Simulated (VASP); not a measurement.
# AlP (F-43m) in VASP: further runs

One crystal, AlP, is run at these levels: LDA; tasks: dielectric tensor.

All numbers are computed with VASP 6.6.1; they aren't measurements. Logs are shortened: lines on timing, memory, paths and dates and some standing lists are left out, and cuts for length are marked.

**1. The structure**

It takes space group F-43m (No. 216, cubic). Conventional cell: a = 5.451 Å, b = 5.451 Å, c = 5.451 Å, α = 90.00°, β = 90.00°, γ = 90.00°. P (site symmetry -43m) is surrounded by 4 Al at 2.36 Å. Around Al (site symmetry -43m) lie 4 P at 2.36 Å.

**2. Dielectric tensor, LDA**

The input, INCAR:

```
ALGO     = Normal         # electronic algorithm
EDIFF    = 1E-8           # SCF threshold, eV
ENCUT    = 460            # plane-wave cutoff, eV
GGA      = CA             # functional
ISIF     = 2              # what is computed and relaxed
ISMEAR   = 0              # smearing method
LASPH    = T              # aspherical terms in the spheres
LCHARG   = F              # write CHGCAR
LEPSILON = T              # dielectric tensor by DFPT
LREAL    = F              # projectors in reciprocal space
LWAVE    = F              # write WAVECAR
NELM     = 100            # most SCF steps
PREC     = Accurate       # precision mode
SIGMA    = 0.01           # smearing width, eV
```

The input, KPOINTS:

```
k-points
0
Gamma
  8 8 8
```

The input, POSCAR:

```
AlP
1.0
    0.0000000000      2.7255000000      2.7255000000
    2.7255000000      0.0000000000      2.7255000000
    2.7255000000      2.7255000000      0.0000000000
P Al
1 1
Direct
    0.7500000000      0.7500000000      0.7500000000
    0.0000000000      0.0000000000      0.0000000000
```

Potentials or basis: VASP PAW LDA potentials, release 64 (P, Al).

Started as:

```sh
> cat potpaw_LDA.64/P/POTCAR potpaw_LDA.64/Al/POTCAR > POTCAR
> mpirun -np 1 vasp_std > vasp.out
```

OUTCAR:

```text
EDIFF = 1E-8
   ENCUT = 460
   GGA = CA
   ISIF = 2
   ISMEAR = 0
   LASPH = T
   LEPSILON = T
   LREAL = F
   NELM = 100
   PREC = Accurate

 Found     29 irreducible k-points:

 Following reciprocal coordinates:
            Coordinates               Weight
  0.000000  0.000000  0.000000      1.000000
  0.125000  0.000000  0.000000      8.000000
  0.250000  0.000000  0.000000      8.000000
  0.375000  0.000000  0.000000      8.000000
  0.500000  0.000000  0.000000      4.000000
  0.125000  0.125000  0.000000      6.000000
   k-points           NKPTS =     29   k-points in BZ     NKDIM =     29   number of bands    NBANDS=      8
   number of dos      NEDOS =    301   number of ions     NIONS =      2
   total plane-waves  NPLWV =  21952
   dimension x,y,z NGX =    28 NGY =   28 NGZ =   28
   dimension x,y,z NGXF=    56 NGYF=   56 NGZF=   56
   ions per type =               1   1
   NGX,Y,Z   is equivalent  to a cutoff of  12.08, 12.08, 12.08 a.u.
   NGXF,Y,Z  is equivalent  to a cutoff of  24.15, 24.15, 24.15 a.u.
 SYSTEM =  unknown system
   PREC   = accura    normal or accurate (medium, high low for compatibility)
   ISTART =      0    job   : 0-new  1-cont  2-samecut
   ICHARG =      2    charge: 1-file 2-atom 10-const
   ISPIN  =      1    spin polarized calculation?
   LNONCOLLINEAR =      F non collinear calculations
   LSORBIT =      F    spin-orbit coupling
   LASPH  =      T    aspherical Exc in radial PAW
   ENCUT  =  460.0 eV  33.81 Ry    5.81 a.u.   6.74  6.74  6.74*2*pi/ulx,y,z
   NELM   =    100;   NELMIN=  2; NELMDL= -5     # of ELM steps
   EDIFF  = 0.1E-07   stopping-criterion for ELM
   LREAL  =      F    real-space projection
   EDIFFG = 0.1E-06   stopping-criterion for IOM
   NSW    =      0    number of steps for IOM
   IBRION =     -1    ionic relax: 0-MD 1-quasi-New 2-CG
   NFREE  =      0    steps in history (QN), initial steepest desc. (CG)
   ISIF   =      2    stress and relaxation
   ISYM   =      2    0-nonsym 1-usesym 2-fastsym
   POTIM  = 0.5000    time-step for ionic-motion
   TEBEG  =    0.0;   TEEND  =   0.0 temperature during run
   PSTRESS=    0.0 pullay stress
   NELECT =       8.0000    total number of electrons
   NUPDOWN=      -1.0000    fix difference up-down
   EMIN   =  10.00;   EMAX   =-10.00  energy-range for DOS
   EFERMI =   0.00;   METHOD = LEGACY
   ISMEAR =     0;   SIGMA  =   0.01  broadening in eV -4-tet -1-fermi 0-gaus
   EFERMI_NEDOS =   21; number of points for ismear=-14 and -15
   IALGO  =     38    algorithm
   IMIX   =      4    mixing-type and parameters
     AMIX     =   0.40;   BMIX     =  1.00
     AMIX_MAG =   1.60;   BMIX_MAG =  1.00
  volume/ion in A,a.u.               =      20.25       136.63
  Fermi-wavevector in a.u.,A,eV,Ry     =   0.953488  1.801831 12.369596  0.909140
  Thomas-Fermi vector in A             =   2.082148
   LORBIT       =      0    0 simple, 1 ext, 2 COOP (PROOUT), +10 PAW based schemes
   GGA     = CA    functional components
   LHFCALC =     F    Hartree Fock is set to
   AEXX    =    0.0000 exact exchange contribution
   IVDW    =     0    specifies the selected vdW correction
   LEPSILON=     T    determine dielectric tensor
   LRPA    =     F    only Hartree local field effects (RPA)
 non-spin polarized calculation
 Gauss-broadening in eV      SIGMA  =   0.01
  energy-cutoff  :      460.00
  volume of cell :       40.49
 maximum number of plane-waves:       934
   NGX = 13   NGY = 13   NGZ = 13

--------------------------------------- Ionic step        1  -------------------------------------------

 number of electron       8.0000000 magnetization

 E-fermi :   4.5437     XC(G=0):  -9.4679

 val. band max:        4.4960520699   @ k =   0.0000   0.0000   0.0000
 cond. band min:       5.9281282882   @ k =   0.5000   0.5000   0.0000
 fundamental gap:      1.4320762183
 Fermi energy:         4.5436557511

 k-point     1 :       0.0000    0.0000    0.0000
  band No.  band energies     occupation
      1      -7.0378      2.00000
      2       4.4961      2.00000
      3       4.4961      2.00000
      4       4.4961      2.00000
      5       7.6569      0.00000
      6       8.9753      0.00000
      7       8.9753      0.00000
      8       8.9753      0.00000

 k-point     2 :       0.1250    0.0000    0.0000
  band No.  band energies     occupation
      1      -6.8634      2.00000
      2       3.2474      2.00000
      3       4.3453      2.00000
      4       4.3453      2.00000
      5       8.0863      0.00000
      6       9.2609      0.00000
      7       9.2609      0.00000
      8       9.4886      0.00000

 k-point     3 :       0.2500    0.0000    0.0000
  band No.  band energies     occupation
      1      -6.3718      2.00000
      2       1.2769      2.00000
      3       4.0475      2.00000
      4       4.0475      2.00000
      5       7.6994      0.00000
      6       9.5663      0.00000
      7       9.5663      0.00000
      8      11.3085      0.00000

 k-point     4 :       0.3750    0.0000    0.0000
  band No.  band energies     occupation
      1      -5.7077      2.00000
      2      -0.3831      2.00000
      3       3.8106      2.00000
      4       3.8106      2.00000
      5       7.3182      0.00000
      6       9.3734      0.00000
      7       9.3734      0.00000
      8      12.4970      0.00000

 k-point     5 :       0.5000    0.0000    0.0000
  band No.  band energies     occupation
      1      -5.3281      2.00000
      2      -1.1069      2.00000
      3       3.7249      2.00000
      4       3.7249      2.00000
      5       7.1813      0.00000
      6       9.2288      0.00000
      7       9.2288      0.00000
      8      12.5779      0.00000

 k-point     6 :       0.1250    0.1250    0.0000
  band No.  band energies     occupation
      1      -6.8050      2.00000
      2       3.3616      2.00000
      3       4.0145      2.00000
      4       4.0145      2.00000
      5       8.3412      0.00000
      6       8.7746      0.00000
      7       9.7690      0.00000
      8       9.7690      0.00000

 [... further k-points ...]

  FORCE on cell =-STRESS in cart. coord.  units (eV):
  Direction    XX          YY          ZZ          XY          YZ          ZX
  --------------------------------------------------------------------------------------
  -------------------------------------------------------------------------------------
  Total       -0.1975832     -0.1975832     -0.1975832      0.0000000      0.0000000      0.0000000
  in kB       -7.8179344     -7.8179344     -7.8179344      0.0000000      0.0000000      0.0000000
  external PRESSURE =      -7.8179344 kB  Pullay stress =       0.0000000 kB

 VOLUME and BASIS-vectors are now :
 -----------------------------------------------------------------------------
  energy-cutoff  :      460.00
  volume of cell :       40.49
      direct lattice vectors                 reciprocal lattice vectors
     0.000000000  2.725500000  2.725500000    -0.183452578  0.183452578  0.183452578
     2.725500000  0.000000000  2.725500000     0.183452578 -0.183452578  0.183452578
     2.725500000  2.725500000  0.000000000     0.183452578  0.183452578 -0.183452578

 POSITION                                       TOTAL-FORCE (eV/Angst)
 -----------------------------------------------------------------------------------
      4.08825      4.08825      4.08825        -0.000000      0.000000     -0.000000
      0.00000      0.00000      0.00000         0.000000     -0.000000      0.000000
 -----------------------------------------------------------------------------------
    total drift:                                0.000000      0.000000     -0.000000

  FREE ENERGIE OF THE ION-ELECTRON SYSTEM (eV)
  ---------------------------------------------------
  free  energy   TOTEN  =       -11.4113981858 eV

  energy  without entropy=      -11.4113981858  energy(sigma->0) =      -11.41139819

 HEAD OF MICROSCOPIC STATIC DIELECTRIC TENSOR (INDEPENDENT PARTICLE, excluding Hartree and local field effects)
 ------------------------------------------------------
           9.406253    -0.000000     0.000000
          -0.000000     9.406253     0.000000
           0.000000    -0.000000     9.406253
 ------------------------------------------------------

 Free energy of the ion-electron system (eV)
  ---------------------------------------------------
  ---------------------------------------------------
  free energy    TOTEN  =        -0.91136327 eV

  energy without entropy =       -0.91136327

------------------------ aborting loop because EDIFF is reached ----------------------------------------

--------------------------------------- Ionic step        2  -------------------------------------------

------------------------ aborting loop because EDIFF is reached ----------------------------------------

--------------------------------------- Ionic step        3  -------------------------------------------

 Free energy of the ion-electron system (eV)
  ---------------------------------------------------
  ---------------------------------------------------
  free energy    TOTEN  =        -0.91136325 eV

  energy without entropy =       -0.91136325

------------------------ aborting loop because EDIFF is reached ----------------------------------------

 PIEZOELECTRIC TENSOR FIELD DIRECTION 3  (e Angst)
 -----------------------------------------------------------------------------
    -0.00065  1.72521  0.00000           (  0.00000 -0.02719  0.00000)
     1.72521 -0.00065  0.00000           ( -0.02719  0.00000  0.00000)
     0.00000  0.00000 -0.00039           (  0.00000  0.00000  0.00000)

 PIEZOELECTRIC TENSOR FIELD DIRECTION 3  (C/m^2)
 -----------------------------------------------------------------------------
    -0.00026  0.68263  0.00000
     0.68263 -0.00026  0.00000
     0.00000  0.00000 -0.00015

 MACROSCOPIC STATIC DIELECTRIC TENSOR (including local field effects in DFT)
 ------------------------------------------------------
           8.607139     0.000000     0.000000
          -0.000000     8.607139    -0.000000
          -0.000000    -0.000000     8.607139
 ------------------------------------------------------

 PIEZOELECTRIC TENSOR (including local field effects)  for field in x, y, z        (e  Angst)
          XX          YY          ZZ          XY          YZ          ZX
  --------------------------------------------------------------------------------
  x     0.00000     0.00000     0.00000     0.00000     1.72784    -0.00000
  y     0.00000     0.00000     0.00000     0.00000    -0.00000     1.72784
  z     0.00000     0.00000     0.00000     1.72784     0.00000     0.00000

 PIEZOELECTRIC TENSOR (including local field effects)  for field in x, y, z        (C/m^2)
          XX          YY          ZZ          XY          YZ          ZX
  --------------------------------------------------------------------------------
  x     0.00000     0.00000     0.00000     0.00000     0.68367    -0.00000
  y     0.00000     0.00000     0.00000     0.00000    -0.00000     0.68367
  z     0.00000     0.00000     0.00000     0.68367     0.00000     0.00000

 BORN EFFECTIVE CHARGES (including local field effects) (in |e|, cummulative output)
 ---------------------------------------------------------------------------------
 ion    1
    1    -2.23827    -0.00000     0.00000
    2     0.00000    -2.23827    -0.00000
    3    -0.00000    -0.00000    -2.23827
 ion    2
    1     2.23827     0.00000    -0.00000
    2     0.00000     2.23827     0.00000
    3     0.00000     0.00000     2.23827
```

Run time: 61 s. Hardware: 1 thread of Intel Xeon 6975P-C (Granite Rapids), shared host; peak memory 0.19 GiB.

The run converged, but some of its settings lie outside the range that counts as converged, so its numbers aren't taken as properties of the crystal.

Results:

```
Band gap on the k mesh                  : 1.43 eV, indirect (least direct gap 3.16 eV)
Electronic dielectric tensor (diagonal) : 8.61
Born charges (mean of the diagonal)     : P -2.24; Al +2.24 e
```

**3. Dielectric tensor, LDA**

Changes to INCAR since step 2:

```diff
@@ -2,3 +2,3 @@
 EDIFF    = 1E-8           # SCF threshold, eV
-ENCUT    = 460            # plane-wave cutoff, eV
+ENCUT    = 520            # plane-wave cutoff, eV
 GGA      = CA             # functional
```

KPOINTS is that of step 2.

POSCAR is that of step 2.

Potentials or basis: VASP PAW LDA potentials, release 64 (P, Al).

Started as:

```sh
> cat potpaw_LDA.64/P/POTCAR potpaw_LDA.64/Al/POTCAR > POTCAR
> mpirun -np 1 vasp_std > vasp.out
```

OUTCAR:

```text
EDIFF = 1E-8
   ENCUT = 520
   GGA = CA
   ISIF = 2
   ISMEAR = 0
   LASPH = T
   LEPSILON = T
   LREAL = F
   NELM = 100
   PREC = Accurate

 Found     29 irreducible k-points:

 Following reciprocal coordinates:
            Coordinates               Weight
  0.000000  0.000000  0.000000      1.000000
  0.125000  0.000000  0.000000      8.000000
  0.250000  0.000000  0.000000      8.000000
  0.375000  0.000000  0.000000      8.000000
  0.500000  0.000000  0.000000      4.000000
  0.125000  0.125000  0.000000      6.000000
   k-points           NKPTS =     29   k-points in BZ     NKDIM =     29   number of bands    NBANDS=      8
[... 205 lines left out ...]
 -----------------------------------------------------------------------------
    -0.00026  0.68259  0.00000
     0.68259 -0.00026  0.00000
     0.00000  0.00000 -0.00015

 MACROSCOPIC STATIC DIELECTRIC TENSOR (including local field effects in DFT)
 ------------------------------------------------------
           8.606847     0.000000     0.000000
           0.000000     8.606847     0.000000
          -0.000000    -0.000000     8.606847
 ------------------------------------------------------

 PIEZOELECTRIC TENSOR (including local field effects)  for field in x, y, z        (e  Angst)
          XX          YY          ZZ          XY          YZ          ZX
  --------------------------------------------------------------------------------
  x     0.00000     0.00000    -0.00000     0.00000     1.72774     0.00000
  y    -0.00000     0.00000    -0.00000     0.00000    -0.00000     1.72774
  z    -0.00000    -0.00000     0.00000     1.72774    -0.00000     0.00000

 PIEZOELECTRIC TENSOR (including local field effects)  for field in x, y, z        (C/m^2)
          XX          YY          ZZ          XY          YZ          ZX
  --------------------------------------------------------------------------------
  x     0.00000     0.00000    -0.00000     0.00000     0.68363     0.00000
  y    -0.00000     0.00000    -0.00000     0.00000    -0.00000     0.68363
  z    -0.00000    -0.00000     0.00000     0.68363    -0.00000     0.00000

 BORN EFFECTIVE CHARGES (including local field effects) (in |e|, cummulative output)
 ---------------------------------------------------------------------------------
 ion    1
    1    -2.23821    -0.00000    -0.00000
    2     0.00000    -2.23821    -0.00000
    3    -0.00000    -0.00000    -2.23821
 ion    2
    1     2.23821     0.00000     0.00000
    2    -0.00000     2.23821     0.00000
    3     0.00000     0.00000     2.23821
```

stdout:

```text
POSCAR found type information on POSCAR P Al
 POSCAR found :  2 types and       2 ions
 scaLAPACK will be used
 LDA part: xc-table for (Slater(with rela. corr.)+CA(PZ))
 , standard interpolation
 POSCAR, INCAR and KPOINTS ok, starting setup
 FFT: planning ... GRIDC
 FFT: planning ... GRID_SOFT
 FFT: planning ... GRID
 WAVECAR not read
 entering main loop
 Linear response reoptimize wavefunctions to high precision
 Linear response G [H, r] |phi>, progress :
  Direction:   1
 Linear response G [H, r] |phi>, progress :
  Direction:   2
 Linear response G [H, r] |phi>, progress :
  Direction:   3
 Linear response to external field (no local field effect), progress :
  Direction:   1
 dielectric tensor                  component  1 :    11.433     5.767     1.038
 Linear response to external field (no local field effect), progress :
  Direction:   2
 dielectric tensor                  component  2 :     5.767    11.556    -1.154
 Linear response to external field (no local field effect), progress :
  Direction:   3
 dielectric tensor                  component  3 :     1.041    -1.154     5.229
 Linear response to external field, progress :
  Direction:   1
 dielectric tensor                  component  1 :     8.607     2.412     1.351
 Linear response to external field, progress :
  Direction:   2
 dielectric tensor                  component  2 :     2.295     8.607     1.304
 Linear response to external field, progress :
  Direction:   3
 dielectric tensor                  component  3 :     1.827     1.936     8.607
 Born effective charges drift removed
```

Wall time 72 s (1 thread of Intel Xeon 6975P-C (Granite Rapids), shared host); peak memory 0.21 GiB.

These settings aren't checked as converged: the numbers below hold their error.

Results:

* Band gap on the k mesh: 1.43 eV, indirect (least direct gap 3.16 eV)
* Electronic dielectric tensor (diagonal): 8.61
* Born charges (mean of the diagonal): P -2.24; Al +2.24 e

**4. For comparison**

An earlier run on the cell as given: functional PBE; potentials or basis VASP PAW PBE potentials, release 64 (P, Al); cutoff 520 eV; k mesh 8 × 8 × 8; occupations fermi-dirac, width 0.05 eV; no spin polarisation.

* Pressure: 2.6 GPa
* Band gap on the k mesh: 1.57 eV, indirect (least direct gap 3.35 eV)
